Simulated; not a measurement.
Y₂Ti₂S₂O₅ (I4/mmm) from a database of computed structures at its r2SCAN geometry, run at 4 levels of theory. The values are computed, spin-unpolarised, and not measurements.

The r2SCAN input:
```yaml
crystal:
  lattice:
    - [-1.8850073627, 1.8850073627, 11.4798257519]
    - [1.8850073627, -1.8850073627, 11.4798257519]
    - [1.8850073627, 1.8850073627, -11.4798257519]
  atoms:
    - { symbol: "Y", position: [0.6661047012, 0.6661047012, 0.0] }
    - { symbol: "Y", position: [0.3338952988, 0.3338952988, 0.0] }
    - { symbol: Ti, position: [0.9216820938, 0.9216820938, 0.0] }
    - { symbol: Ti, position: [0.0783179062, 0.0783179062, 0.0] }
    - { symbol: S, position: [0.7953102483, 0.7953102483, 0.0] }
    - { symbol: S, position: [0.2046897517, 0.2046897517, 0.0] }
    - { symbol: O, position: [0.0, 0.0, 0.0] }
    - { symbol: O, position: [0.9008810125, 0.4008810125, 0.5] }
    - { symbol: O, position: [0.5991189875, 0.0991189875, 0.5] }
    - { symbol: O, position: [0.4008810125, 0.9008810125, 0.5] }
    - { symbol: O, position: [0.0991189875, 0.5991189875, 0.5] }
kpoints:
  mp_grid: { grid: [10, 10, 10] }
  band_path:
    path:
      - [0.0, 0.0, 0.0]
      - [0.0, 0.0, 0.5]
      - [0.25, 0.25, 0.25]
      - [0.0, 0.5, 0.0]
      - [0.5, 0.5, -0.5]
      - [0.2567405529, 0.7432594471, -0.2567405529]
      - [-0.2567405529, 0.2567405529, 0.2567405529]
      - [-0.0134811057, 0.0134811057, 0.5]
      - [0.5, 0.5, -0.0134811057]
    npoints: 1
hamiltonian:
  xc: r2scan
scf:
  occupations: { method: fixed }
  n_extra_bands: 6
output:
  forces: true
  stress: true
  eigenvalues: true
```

Main results, then, where recorded, the levels near the gap in eV from the Fermi energy (columns number the bands from 0), one row a point of the path (Γ, X, P, N, M, S, S₀, R, G):
```
Crystal: 11 atoms, lattice volume = 163.163 Å³
Symmetry: 16 space group operations
Space group: I4/mmm (ITA 139)
```
```
Basis set: ecut = 500 eV, 4181 PW (Γ), FFT grids on a1+a3, a2+a3, a3
k-points: 102 of 1000
SCF 1 converged in 8 iterations: F = -17404.985480 eV  dr2 = 8.01e-8
Free energy (F): -17404.985480 eV
Fermi energy:    8.679822 eV
--- Forces (eV/Å), atoms counted from 1 ---
  atom   1  Y       0.00000      0.00000    -0.00217
  atom   2  Y       0.00000      0.00000      0.00217
  atom   3  Ti      0.00000      0.00000      0.00423
  atom   4  Ti      0.00000      0.00000    -0.00423
  atom   5  S       0.00000      0.00000    -0.00023
  atom   6  S       0.00000      0.00000      0.00023
  atom   7  O       0.00000      0.00000      0.00000
  atom   8  O       0.00000      0.00000    -0.00236
  atom   9  O       0.00000      0.00000      0.00236
  atom  10  O       0.00000      0.00000    -0.00236
  atom  11  O       0.00000      0.00000      0.00236
--- Stress (GPa, compression-positive) ---
       -0.013546       0.000000       0.000000
        0.000000      -0.013546       0.000000
        0.000000       0.000000       0.028258
  P = ⅓ Tr σ = 0.0004 GPa (0.004 kbar)
```
```tsv
band_41	band_42	band_43	band_44	band_45	band_46
-0.242	0.000	0.000	1.145	1.170	2.418
-1.598	-1.273	-1.251	2.030	2.031	2.818
-1.598	-1.262	-1.262	2.030	2.030	2.828
-1.391	-0.938	-0.794	1.992	2.471	2.546
-0.332	0.000	0.000	1.146	1.169	2.423
-1.376	-0.889	-0.853	1.992	2.472	2.542
-1.376	-0.889	-0.853	1.992	2.472	2.542
-1.602	-1.269	-1.255	2.028	2.029	2.814
-1.602	-1.269	-1.255	2.028	2.029	2.814
```

r2SCAN gives a direct gap of 1.14 eV at Γ.

Question: In the first input these blocks are replaced (the band path and keys that only write files left aside):
```yaml
kpoints:
  mp_grid: { grid: [6, 6, 6] }
hamiltonian:
  xc: hse06
```
What comes out?

Answer:
```
Basis set: ecut = 420 eV, 3203 PW (Γ), FFT grids on a1+a3, a2+a3, a3
k-points: 30 of 216
SCF 1 stopped early in 6 iterations: F = -17357.669183 eV  dr2 = 1.69e-5
Exchange kernel: α = 0.2500, screened, ω = 0.2079 Å⁻¹, Wigner–Seitz truncation, v(0) = 1046.6919 eV·Å³, q-mesh 6×6×6
SCF 2 stopped early in 9 iterations: F = -17362.612381 eV  dr2 = 4.25e-6
hybrid outer 1: dexx = +7.884e-2 eV, tail = 1.72e-4 eV
SCF 3 converged in 7 iterations: F = -17362.611356 eV  dr2 = 2.63e-9
hybrid outer 2: dexx = +7.664e-6 eV, tail = 7.88e-8 eV, Δε = 3.71e-3 eV, ΔF = 1.55e-2 eV/Å
SCF 4 converged in 2 iterations: F = -17362.611357 eV  dr2 = 2.14e-9
hybrid outer 3: dexx = +6.180e-9 eV, tail = 4.66e-9 eV, Δε = 2.01e-4 eV, ΔF = 3.56e-4 eV/Å
Free energy (F): -17362.611357 eV
Fermi energy:    8.330663 eV
--- Forces (eV/Å), atoms counted from 1 ---
  atom   1  Y       0.00000      0.00000    -0.04564
  atom   2  Y       0.00000      0.00000      0.04564
  atom   3  Ti      0.00000      0.00000      0.09402
  atom   4  Ti      0.00000      0.00000    -0.09402
  atom   5  S       0.00000      0.00000      0.02434
  atom   6  S       0.00000      0.00000    -0.02434
  atom   7  O       0.00000      0.00000      0.00000
  atom   8  O       0.00000      0.00000      0.02762
  atom   9  O       0.00000      0.00000    -0.02762
  atom  10  O       0.00000      0.00000      0.02762
  atom  11  O       0.00000      0.00000    -0.02762
--- Stress (GPa, compression-positive) ---
       -1.751761       0.000000       0.000000
        0.000000      -1.751761       0.000000
        0.000000       0.000000      -1.798177
  P = ⅓ Tr σ = -1.7672 GPa (-17.672 kbar)
```
```tsv
band_41	band_42	band_43	band_44	band_45	band_46
-0.302	0.000	0.000	1.964	1.993	3.277
-1.945	-1.389	-1.368	2.900	2.900	3.524
-1.945	-1.378	-1.378	2.900	2.900	3.528
-1.473	-1.009	-0.868	2.840	3.343	3.529
-0.394	0.000	0.000	1.966	1.991	3.285
-1.454	-0.957	-0.929	2.840	3.343	3.525
-1.454	-0.957	-0.929	2.840	3.343	3.525
-1.937	-1.386	-1.372	2.897	2.898	3.523
-1.937	-1.386	-1.372	2.897	2.898	3.523
```
With HSE06 the gap is 1.96 eV and direct, at Γ. The mean pressure at these positions is -1.8 GPa, compression counted positive. The stress of a hybrid is loosely converged here.

Question: Another run on the same cell gave
```
Basis set: ecut = 420 eV, 3203 PW (Γ), FFT grids on a1−a2, a2, a1+a3
k-points: 30 of 216
SCF 1 stopped early in 6 iterations: F = -17357.665331 eV  dr2 = 1.50e-5
SCF 2 stopped early in 8 iterations: F = -17360.962025 eV  dr2 = 6.87e-6
hybrid outer 1: dexx = +2.247e-2 eV, tail = 3.81e-5 eV
SCF 3 converged in 6 iterations: F = -17360.961881 eV  dr2 = 1.97e-9
hybrid outer 2: dexx = +8.761e-7 eV, tail = 8.88e-9 eV, Δε = 2.66e-3 eV, ΔF = 5.56e-3 eV/Å
Free energy (F): -17360.961881 eV
Fermi energy:    8.367698 eV
--- Forces (eV/Å), atoms counted from 1 ---
  atom   1  Y       0.00000      0.00000      0.01476
  atom   2  Y       0.00000      0.00000    -0.01476
  atom   3  Ti      0.00000      0.00000      0.01082
  atom   4  Ti      0.00000      0.00000    -0.01082
  atom   5  S       0.00000      0.00000    -0.02639
  atom   6  S       0.00000      0.00000      0.02639
  atom   7  O       0.00000      0.00000      0.00000
  atom   8  O       0.00000      0.00000      0.01849
  atom   9  O       0.00000      0.00000    -0.01849
  atom  10  O       0.00000      0.00000      0.01849
  atom  11  O       0.00000      0.00000    -0.01849
--- Stress (GPa, compression-positive) ---
       -0.206141       0.000000       0.000000
        0.000000      -0.206141       0.000000
        0.000000       0.000000      -0.234887
  P = ⅓ Tr σ = -0.2157 GPa (-2.157 kbar)
```
```tsv
band_41	band_42	band_43	band_44	band_45	band_46
-0.300	0.000	0.000	1.894	1.922	3.211
-1.794	-1.358	-1.335	2.840	2.840	3.518
-1.794	-1.346	-1.346	2.840	2.840	3.524
-1.445	-0.993	-0.843	2.788	3.272	3.419
-0.394	0.000	0.000	1.897	1.920	3.218
-1.427	-0.940	-0.907	2.788	3.273	3.415
-1.427	-0.940	-0.907	2.788	3.273	3.415
-1.799	-1.354	-1.339	2.838	2.839	3.516
-1.799	-1.354	-1.339	2.838	2.839	3.516
```
Which level of theory and mesh gave it?

Answer: It is DDH-PBE0, judged by the exchange loop and the size of the gap (a near hybrid could fit too), on 6×6×6; the blocks that differ from the first input, but for the band path:
```yaml
crystal:
  host: atoms
kpoints:
  mp_grid: { grid: [6, 6, 6] }
hamiltonian:
  xc:
    exchange: pbe
    correlation: pbe
    exx: { coeff: inverse_dielectric }
```
DDH-PBE0 gives a direct gap of 1.89 eV at Γ. The mean stress, -0.2 GPa, is small, and the program warns that its thresholds are loose for a hybrid's stress.

PBE0. Against the first input these blocks differ (the band path and keys that only write files left aside):
```yaml
kpoints:
  mp_grid: { grid: [6, 6, 6] }
hamiltonian:
  xc: pbe0
```

```
Basis set: ecut = 420 eV, 3203 PW (Γ), FFT grids on a1+a3, a2+a3, a3
k-points: 30 of 216
SCF 1 stopped early in 6 iterations: F = -17357.667494 eV  dr2 = 1.68e-5
SCF 2 stopped early in 7 iterations: F = -17363.470039 eV  dr2 = 1.93e-5
hybrid outer 1: dexx = +1.048e-1 eV, tail = 2.41e-4 eV
SCF 3 converged in 9 iterations: F = -17363.469478 eV  dr2 = 1.87e-9
hybrid outer 2: dexx = +1.543e-5 eV, tail = 1.10e-7 eV, Δε = 5.70e-3 eV, ΔF = 2.07e-2 eV/Å
SCF 4 converged in 3 iterations: F = -17363.469479 eV  dr2 = 1.53e-9
hybrid outer 3: dexx = +1.826e-8 eV, tail = 3.35e-9 eV, Δε = 1.58e-4 eV, ΔF = 3.88e-4 eV/Å
Free energy (F): -17363.469479 eV
Fermi energy:    7.973740 eV
--- Forces (eV/Å), atoms counted from 1 ---
  atom   1  Y       0.00000      0.00000    -0.03374
  atom   2  Y       0.00000      0.00000      0.03374
  atom   3  Ti      0.00000      0.00000      0.09982
  atom   4  Ti      0.00000      0.00000    -0.09982
  atom   5  S       0.00000      0.00000      0.03007
  atom   6  S       0.00000      0.00000    -0.03007
  atom   7  O       0.00000      0.00000      0.00000
  atom   8  O       0.00000      0.00000      0.03425
  atom   9  O       0.00000      0.00000    -0.03425
  atom  10  O       0.00000      0.00000      0.03425
  atom  11  O       0.00000      0.00000    -0.03425
--- Stress (GPa, compression-positive) ---
       -1.794844       0.000000       0.000000
        0.000000      -1.794844       0.000000
        0.000000       0.000000      -1.843277
  P = ⅓ Tr σ = -1.8110 GPa (-18.110 kbar)
```
```tsv
band_41	band_42	band_43	band_44	band_45	band_46
-0.321	0.000	0.000	2.677	2.708	4.006
-1.973	-1.419	-1.397	3.628	3.629	4.235
-1.973	-1.408	-1.408	3.628	3.628	4.238
-1.497	-1.029	-0.883	3.566	4.072	4.266
-0.417	0.000	0.000	2.680	2.705	4.014
-1.477	-0.974	-0.947	3.566	4.073	4.262
-1.477	-0.974	-0.947	3.566	4.073	4.262
-1.966	-1.415	-1.401	3.626	3.627	4.234
-1.966	-1.415	-1.401	3.626	3.627	4.234
```

With PBE0 the gap is 2.68 eV and direct, at Γ. The mean pressure at these positions is -1.8 GPa, compression counted positive. (The program warns that its thresholds are loose for a hybrid's stress.)

Small level splittings and stresses of the hybrids carry the error of their coarser meshes.

Totals of different functionals can't be compared.

Timing: 8 timed runs behind this (inputs of 11 atoms) took 7.7 s to 7.7 min of wall time each (median 1.9 min), on 4 threads of AMD EPYC 9R45 (Zen 5). Of these: PBE band structure, 7.7 s; r2SCAN single point, 12 s; PBE relaxation, 20 s; r2SCAN relaxation, 32 s; HSE06 single point, 6 min; PBE0 single point, 6.1 min. Launch command: `dft run input.yaml --threads 4 --pin off --max-ram 7372MiB --backend cpu --events-out ev --progress --plain --runs-dir out`. The times give a sense of scale, and aren't a controlled comparison. The machines were shared, so the times are rough. The program was a development build.
